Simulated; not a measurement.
## Trial structures of LuBr3

LuBr3 was placed in 3 structures, taken from a database of computed structures, borrowed from other compounds or built from prototypes, and relaxed with PBEsol and then r2SCAN+rVV10, symmetry kept. Energies are static, from a final single point; gaps are the least over its mesh and special points. Computed values for non-magnetic cells; some structures come from databases, others from prototypes and may be hypothetical.

| start | ends in | volume (Å³/atom) | energy, r2SCAN+rVV10 (meV/atom) | gap, r2SCAN+rVV10 (eV) | shaken (PBEsol) |
| --- | --- | --- | --- | --- | --- |
| database cell P6_3/mmc (8 atoms) | P6_3/mmc | 36.52 | 0 | 3.09 | falls 32 meV |
| ReO3 type (No. 221) | Pm-3m | 40.01 | 54 | 3.79 | returns (8 atoms) |
| GdF3 type (No. 225) | Fm-3m | 23.86 | 640 | 2.10 | falls 575 meV |

Energies count from the lowest cell; the last column tells what a randomly displaced small cell does when relaxed without symmetry, which tests only the distortions that fit it.

Of the symmetric cells the lowest is the one started from database cell P6_3/mmc (8 atoms), which ends in P6_3/mmc (No. 194), 54 meV an atom below the next (ReO3 type (No. 221)). With PBEsol alone and the shaken cells counted, the lowest of the cells computed is the shaken one from database cell P6_3/mmc (8 atoms) (P2_1/m), about 32 meV an atom below the lowest symmetric cell, that from database cell P6_3/mmc (8 atoms). Other structures, not tried here, could lie lower.

The falls are PBEsol's, in meV an atom on the shaken cell's own mesh; a cell that falls isn't a minimum, and its place in the table may change once it distorts.

The cells in order of energy (the first three):
- database cell P6_3/mmc (8 atoms): P6_3/mmc, 36.52 Å³ an atom. Lu has 6 Br at 2.76 Å; Br has 2 Lu at 2.76 Å.
- ReO3 type (No. 221): Pm-3m, 40.01 Å³ an atom. Around Lu lie 6 Br at 2.71 Å; around Br lie 2 Lu at 2.71 Å.
- GdF3 type (No. 225): Fm-3m, 23.86 Å³ an atom. Lu has 14 Br at 3.14–3.63 Å; Br has 4 Lu at 3.14 Å and 4 Br at 3.14 Å; Br has 8 Br at 3.14 Å and 6 Lu at 3.63 Å.

The lowest symmetric cell:
```
Lu Br
1.0
     9.62573    0.00000    0.00000
    -4.81286    8.33612    0.00000
     0.00000    0.00000    3.64079
Lu Br
2 6
Direct
  0.33333 0.66667 0.75000
  0.66667 0.33333 0.25000
  0.20906 0.41812 0.25000
  0.58188 0.79094 0.25000
  0.20906 0.79094 0.25000
  0.79094 0.58188 0.75000
  0.41812 0.20906 0.75000
  0.79094 0.20906 0.75000
```

Spin-orbit coupling is left out.

Wall time of the runs with 4 to 8 atoms in the input: r2SCAN+rVV10 single point (3 runs), 5.5 to 29 s each; r2SCAN+rVV10 relaxation (3 runs), 17 to 59 s each; PBEsol relaxation (6 runs), 5.2 s to 6.5 min each. They ran on 2 to 4 threads of various AMD EPYC and Intel Xeon processors. Launch command of the longest: `dft run input.yaml --threads 2 --pin off --max-ram 2211MiB --backend cpu --events-out ev --progress --plain --runs-dir out`. The times give a sense of scale, and aren't a controlled comparison. The hosts were shared, and the program was a development build.
